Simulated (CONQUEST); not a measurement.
# PbSe (Clausthalite) (Fm-3m) in CONQUEST: a series of runs

Runs on PbSe (Clausthalite). Level: LDA. Tasks: equation of state.

Everything below comes from runs of CONQUEST 1.3. Logs are shortened: lines on timing, memory, paths and dates and some standing lists are left out, and cuts for length are marked.

## 1. Starting point

The structure is cubic, space group Fm-3m (No. 225). The conventional cell has a = 6.121 Å, b = 6.121 Å, c = 6.121 Å, α = 90.00°, β = 90.00°, γ = 90.00°. Around Pb (site symmetry m-3m) lie 6 Se at 3.06 Å. Se (site symmetry m-3m) is surrounded by 6 Pb at 3.06 Å.

## 2. Equation of state, LDA, 26.95 Å³/atom (volume scaled by 0.94)

Input file Conquest_input:

```
IO.Title PbSe
IO.Coordinates coords.dat
IO.FractionalAtomicCoords T
IO.Iprint 2
IO.Iprint_init 1
General.NumberOfSpecies 2
General.PseudopotentialType hamann
AtomMove.TypeOfRun static
AtomMove.FullStress T
Grid.PointsAlongX 48
Grid.PointsAlongY 48
Grid.PointsAlongZ 60
DM.SolutionMethod diagon
Diag.MPMesh T
Diag.GammaCentred T
Diag.MPMeshX 6
Diag.MPMeshY 6
Diag.MPMeshZ 5
Diag.kT 0.00183747
minE.SCTolerance 1e-6
SC.MaxIters 100
IO.AtomChargeOutput T
%block ChemicalSpeciesLabel
1 207.200 Pb
2 78.960 Se
%endblock
```

Input file coords.dat:

```
    8.0125389105     0.0000000000     0.0000000000
    0.0000000000     8.0125389105     0.0000000000
    0.0000000000     0.0000000000    11.3314411954
4
  0.0000000000   0.0000000000   0.0000000000 1 T T T
  0.5000000000   0.5000000000   0.5000000000 1 T T T
  0.0000000000   0.0000000000   0.5000000000 2 T T T
  0.5000000000   0.5000000000   0.0000000000 2 T T T
```

Potentials or basis: PseudoDojo NC LDA, DZP, grid of 48 × 48 × 60 points.

Command:

```console
$ Conquest
```

Log:

```text
Simulation cell dimensions:     8.0125 a0 x     8.0125 a0 x    11.3314 a0

      Atomic coordinates (a0)
         Atom         X         Y         Z  Species
            1    0.0000    0.0000    0.0000        1
            2    4.0063    4.0063    5.6657        1
            3    0.0000    0.0000    5.6657        2
            4    4.0063    4.0063    0.0000        2

         Monkhorst-Pack mesh:   6 x   6 x   5 gamma-centred
        This calculation includes non-local pseudopotentials,
         with a maximum core radius of      7.45175116

    Job title: PbSe
    Job to be run: static calculation

[... 5 lines left out ...]
      Using Fermi-Dirac smearing

    Integration grid size:     48 x   48 x   60

    Integration grid spacing:  0.167 a0 x 0.167 a0 x 0.189 a0

    Number of species:  2
    --------------------------------------------------------
    |   #  mass (au)  Charge (e)  SF Rad (a0)  NSF  Label  |
    --------------------------------------------------------
    |   1    207.200      14.000        7.743   18  Pb     |
    |   2     78.960      16.000        6.610   18  Se     |
    --------------------------------------------------------
          SCF tolerance:                 0.00000100
          SCF iterations:               100

    LibXC version:  6. 2. 2
    Using the LDA functional Slater exchange
    Using the LDA functional Perdew & Wang

           radial cut-off to be used is taken to be max PAO cut-off radius for this species:    7.451751

           greatest ang. mom. for making density from PAOs:  2

           radial cut-off to be used is taken to be max PAO cut-off radius for this species:    6.366323

           greatest ang. mom. for making density from PAOs:  2
    Minimum blocs/proc is     2160. Maximum blocs/proc is     2160
    set_atom_dens: In set_atomic_density, electrons :      60.000000000000
 matrix_size & matrix_size_padH =           72          72

    Screened ion int: energy:    -291.198500349288 Ha

    new_SC_potl: Starting.  Tolerance:  0.10000E-05

    PulayMixSC: Starting Pulay mixing, A_up =  0.500 A_dn =  0.500
    PulayMixSC: Spin non-polarised calculation.
          Harris-Foulkes Energy            :      -382.937124833640553 Ha
          GroundState Energy (E-(1/2)TS)   :      -382.937125696936675 Ha
          Free Energy (E-TS)               :      -382.937126560232798 Ha
          DFT Total Energy                 :      -382.891070436557698 Ha
          Total number of electrons        :        59.999999999999545
    PulayMixSC: Pulay iteration     1 residual:              0.12110E-02
          Harris-Foulkes Energy            :      -382.917888050409147 Ha
          GroundState Energy (E-(1/2)TS)   :      -382.917894204432230 Ha
          Free Energy (E-TS)               :      -382.917900358455370 Ha
          DFT Total Energy                 :      -382.914347291442823 Ha
          Total number of electrons        :        60.000030526682686
    PulayMixSC: Pulay iteration     2 residual:              0.43651E-03
          Harris-Foulkes Energy            :      -382.916349966736902 Ha
          GroundState Energy (E-(1/2)TS)   :      -382.916353273845687 Ha
          Free Energy (E-TS)               :      -382.916356580954528 Ha
          DFT Total Energy                 :      -382.916145207663135 Ha
          Total number of electrons        :        60.000047027845042
    PulayMixSC: Pulay iteration     3 residual:              0.16294E-03
          Harris-Foulkes Energy            :      -382.916193450128446 Ha
          GroundState Energy (E-(1/2)TS)   :      -382.916196768334316 Ha
          Free Energy (E-TS)               :      -382.916200086540130 Ha
          DFT Total Energy                 :      -382.916188791491550 Ha
          Total number of electrons        :        60.000063759168782
    PulayMixSC: Pulay iteration     4 residual:              0.26660E-04
          Harris-Foulkes Energy            :      -382.916190482783804 Ha
          GroundState Energy (E-(1/2)TS)   :      -382.916193806999843 Ha
          Free Energy (E-TS)               :      -382.916197131215881 Ha
          DFT Total Energy                 :      -382.916190443140124 Ha
          Total number of electrons        :        60.000067721815881
    PulayMixSC: Pulay iteration     5 residual:              0.43584E-05
          Harris-Foulkes Energy            :      -382.916190566530133 Ha
          GroundState Energy (E-(1/2)TS)   :      -382.916193906001183 Ha
          Free Energy (E-TS)               :      -382.916197245472176 Ha
          DFT Total Energy                 :      -382.916190509027274 Ha
          Total number of electrons        :        60.000068301118411
    PulayMixSC: Pulay iteration     6 residual:              0.15156E-05
          Harris-Foulkes Energy            :      -382.916190091996384 Ha
          GroundState Energy (E-(1/2)TS)   :      -382.916193422759989 Ha
          Free Energy (E-TS)               :      -382.916196753523593 Ha
          DFT Total Energy                 :      -382.916190091993030 Ha
          Total number of electrons        :        60.000068534351712
    PulayMixSC: Pulay iteration     7 residual:              0.10963E-07
    PulayMixSC: Reached SCF tolerance of  0.10963E-07 after      7 iterations
      | Number of electrons      =        60.000069
      |* band energy as 2Tr[K.H] =       -61.443422227523072 Ha
      |  screened ion-ion energy =      -291.198500349288054 Ha
      |  Ha correction           =         0.322940712753805 Ha
      |  XC correction           =       -30.597208100915974 Ha
      | GS Energy as E-(1/2)TS   =      -382.916193422759989 Ha
      | Free Energy as E-TS      =      -382.916196753523593 Ha
      |* Harris-Foulkes energy   =      -382.916190091996384 Ha
      |* DFT total energy        =      -382.916190091993030 Ha
      |  estimated accuracy      =        -0.000000000003354 Ha

    force: Forces on atoms (Ha/a0)
    force:  Atom   X              Y              Z
    force:     1   0.0000000000   0.0000000000  -0.0000000000
    force:     2  -0.0000000000  -0.0000000000   0.0000000000
    force:     3   0.0000000000  -0.0000000000  -0.0000000000
    force:     4   0.0000000000  -0.0000000000  -0.0000000000

    force: Maximum force :        0.00000000(Ha/a0) on atom         3 in z direction
    force: Force Residual:        0.00000000 Ha/a0
    force: Total stress:         -2.10917161     0.00000000    -0.00000000 GPa
                             0.00000000    -2.10917161    -0.00000000
                            -0.00000000    -0.00000000    -2.09367733
    force: Average pressure:      2.10400685 GPa

    force: Finished force
    get_E_and_F: Change in energy during last step of electronic optimisation:  0.47453E-06

    BIBLIOGRAPHY: Please consider citing the following references in the conquest.bib file

    CONQUEST:         Bowler2002pt, Miyazaki2004, Nakata2020
    Basis:            Bowler2019
    DM:               Bowler:2006xr
    Pseudopotentials: Hamann2013, Bowler2019
    XC references from LibXC:
      P. A. M. Dirac.,  Math. Proc. Cambridge Philos. Soc. 26, 376 (1930)
```

Wall time 62 s (1 thread of Intel Xeon Platinum 8375C at 2.90GHz (Ice Lake), shared host); peak memory 0.85 GiB.

What came out:

* Free energy: -10419.6805 eV
* Pressure: 2.1 GPa
* Mulliken charges: Pb +0.54; Se -0.54 e

Caveat: Mulliken charges move with the basis; this odd mesh misses L, where the gap lies, so gap, dielectric constants and Born charges aren't listed; the basis of atomic orbitals isn't converged, which shifts pressures, moduli and gaps.

## 3. Equation of state, LDA, 27.52 Å³/atom (volume scaled by 0.96)

Conquest_input is that of step 2.

Input file coords.dat:

```
    8.0689670999     0.0000000000     0.0000000000
    0.0000000000     8.0689670999     0.0000000000
    0.0000000000     0.0000000000    11.4112427062
4
  0.0000000000   0.0000000000   0.0000000000 1 T T T
  0.5000000000   0.5000000000   0.5000000000 1 T T T
  0.0000000000   0.0000000000   0.5000000000 2 T T T
  0.5000000000   0.5000000000   0.0000000000 2 T T T
```

Potentials or basis: PseudoDojo NC LDA, DZP, grid of 48 × 48 × 60 points.

Command:

```console
$ Conquest
```

Wall time 60 s (1 thread of Intel Xeon Platinum 8375C at 2.90GHz (Ice Lake), shared host); peak memory 0.85 GiB.

It converged, with:

* Free energy: -10419.7012 eV
* Pressure: 0.8 GPa
* Mulliken charges: Pb +0.53; Se -0.53 e

Caveat: Mulliken charges move with the basis; this odd mesh misses L, where the gap lies, so gap, dielectric constants and Born charges aren't listed; the basis of atomic orbitals isn't converged, which shifts pressures, moduli and gaps.

## 4. Equation of state, LDA, 28.10 Å³/atom (volume scaled by 0.98)

Conquest_input is that of step 3.

Input file coords.dat:

```
    8.1246169076     0.0000000000     0.0000000000
    0.0000000000     8.1246169076     0.0000000000
    0.0000000000     0.0000000000    11.4899434188
4
  0.0000000000   0.0000000000   0.0000000000 1 T T T
  0.5000000000   0.5000000000   0.5000000000 1 T T T
  0.0000000000   0.0000000000   0.5000000000 2 T T T
  0.5000000000   0.5000000000   0.0000000000 2 T T T
```

Command:

```console
$ Conquest
```

Run time: 57 s. Hardware: 1 thread of Intel Xeon Platinum 8375C at 2.90GHz (Ice Lake), shared host; peak memory 0.82 GiB.

Results (log left out):

* Free energy: -10419.7029 eV
* Pressure: -0.5 GPa
* Mulliken charges: Pb +0.52; Se -0.52 e

Caveat: Mulliken charges move with the basis; this odd mesh misses L, where the gap lies, so gap, dielectric constants and Born charges aren't listed; the basis of atomic orbitals isn't converged, which shifts pressures, moduli and gaps; the run breaks the cell's symmetry a little.

## 5. Equation of state, LDA, 28.67 Å³/atom

Conquest_input is that of step 4.

Input file coords.dat:

```
    8.1795146329     0.0000000000     0.0000000000
    0.0000000000     8.1795146329     0.0000000000
    0.0000000000     0.0000000000    11.5675805267
4
  0.0000000000   0.0000000000   0.0000000000 1 T T T
  0.5000000000   0.5000000000   0.5000000000 1 T T T
  0.0000000000   0.0000000000   0.5000000000 2 T T T
  0.5000000000   0.5000000000   0.0000000000 2 T T T
```

Command:

```console
$ Conquest
```

It took 57 s on 1 thread of Intel Xeon Platinum 8375C at 2.90GHz (Ice Lake), shared host; peak memory 0.82 GiB.

The run converged. Its results:

| Quantity | Value |
| --- | --- |
| Free energy | -10419.6868 eV |
| Pressure | -1.6 GPa |
| Mulliken charges | Pb +0.51; Se -0.51 e |

Caveat: Mulliken charges move with the basis; this odd mesh misses L, where the gap lies, so gap, dielectric constants and Born charges aren't listed; the basis of atomic orbitals isn't converged, which shifts pressures, moduli and gaps; the run breaks the cell's symmetry a little.

## 6. Equation of state, LDA, 29.24 Å³/atom (volume scaled by 1.02)

Conquest_input is that of step 5.

Input file coords.dat:

```
    8.2336851826     0.0000000000     0.0000000000
    0.0000000000     8.2336851826     0.0000000000
    0.0000000000     0.0000000000    11.6441892528
4
  0.0000000000   0.0000000000   0.0000000000 1 T T T
  0.5000000000   0.5000000000   0.5000000000 1 T T T
  0.0000000000   0.0000000000   0.5000000000 2 T T T
  0.5000000000   0.5000000000   0.0000000000 2 T T T
```

Potentials or basis: PseudoDojo NC LDA, DZP, grid of 48 × 48 × 60 points.

Command:

```console
$ Conquest
```

It took 56 s on 1 thread of Intel Xeon Platinum 8375C at 2.90GHz (Ice Lake), shared host; peak memory 0.79 GiB.

Results (log left out):

```
Free energy      : -10419.6578 eV
Pressure         : -2.4 GPa
Mulliken charges : Pb +0.50; Se -0.50 e
```

Caveat: Mulliken charges move with the basis; this odd mesh misses L, where the gap lies, so gap, dielectric constants and Born charges aren't listed; the basis of atomic orbitals isn't converged, which shifts pressures, moduli and gaps.

## 7. Equation of state, LDA, 29.82 Å³/atom (volume scaled by 1.04)

Conquest_input is that of step 6.

Input file coords.dat:

```
    8.2871521690     0.0000000000     0.0000000000
    0.0000000000     8.2871521690     0.0000000000
    0.0000000000     0.0000000000    11.7198029900
4
  0.0000000000   0.0000000000   0.0000000000 1 T T T
  0.5000000000   0.5000000000   0.5000000000 1 T T T
  0.0000000000   0.0000000000   0.5000000000 2 T T T
  0.5000000000   0.5000000000   0.0000000000 2 T T T
```

Command:

```console
$ Conquest
```

It took 56 s on 1 thread of Intel Xeon Platinum 8375C at 2.90GHz (Ice Lake), shared host; peak memory 0.79 GiB.

Results (log left out):

* Free energy: -10419.6157 eV
* Pressure: -3.5 GPa
* Mulliken charges: Pb +0.49; Se -0.49 e

Caveat: Mulliken charges move with the basis; this odd mesh misses L, where the gap lies, so gap, dielectric constants and Born charges aren't listed; the basis of atomic orbitals isn't converged, which shifts pressures, moduli and gaps.

## 8. Equation of state, LDA, 30.39 Å³/atom (volume scaled by 1.06)

Conquest_input is that of step 7.

Input file coords.dat:

```
    8.3399380009     0.0000000000     0.0000000000
    0.0000000000     8.3399380009     0.0000000000
    0.0000000000     0.0000000000    11.7944534294
4
  0.0000000000   0.0000000000   0.0000000000 1 T T T
  0.5000000000   0.5000000000   0.5000000000 1 T T T
  0.0000000000   0.0000000000   0.5000000000 2 T T T
  0.5000000000   0.5000000000   0.0000000000 2 T T T
```

Command:

```console
$ Conquest
```

Wall time 56 s (1 thread of Intel Xeon Platinum 8375C at 2.90GHz (Ice Lake), shared host); peak memory 0.76 GiB.

Results (log left out):

```
Free energy      : -10419.5597 eV
Pressure         : -4.3 GPa
Mulliken charges : Pb +0.49; Se -0.49 e
```

Caveat: Mulliken charges move with the basis; this odd mesh misses L, where the gap lies, so gap, dielectric constants and Born charges aren't listed; the basis of atomic orbitals isn't converged, which shifts pressures, moduli and gaps; the run breaks the cell's symmetry a little.

## 9. Equation of state, LDA

Potentials or basis: PseudoDojo NC LDA, DZP, grid of 48 × 48 × 60 points.

This step only gathers the single runs of the series.

What came out:

```yaml
Equilibrium_volume: 27.86 Å³/atom
Bulk_modulus: 59 GPa
Pressure_derivative_of_the_bulk_modulus: "4.5 (rough: it moves with the points fitted)"
```

Energy against volume, from the lowest point:
```
volume (Å³/atom)  energy (meV/atom)
          26.951               5.60
          27.524               0.43
          28.097               0.00
          28.671               4.02
          29.244              11.28
          29.818              21.81
          30.391              35.80
```

Caveat: this odd mesh misses L, where the gap lies, so gap, dielectric constants and Born charges aren't listed; the DZP basis gives volumes some 2 % larger than converged bases do, and moduli off by several per cent; the basis of atomic orbitals isn't converged, which shifts pressures, moduli and gaps.
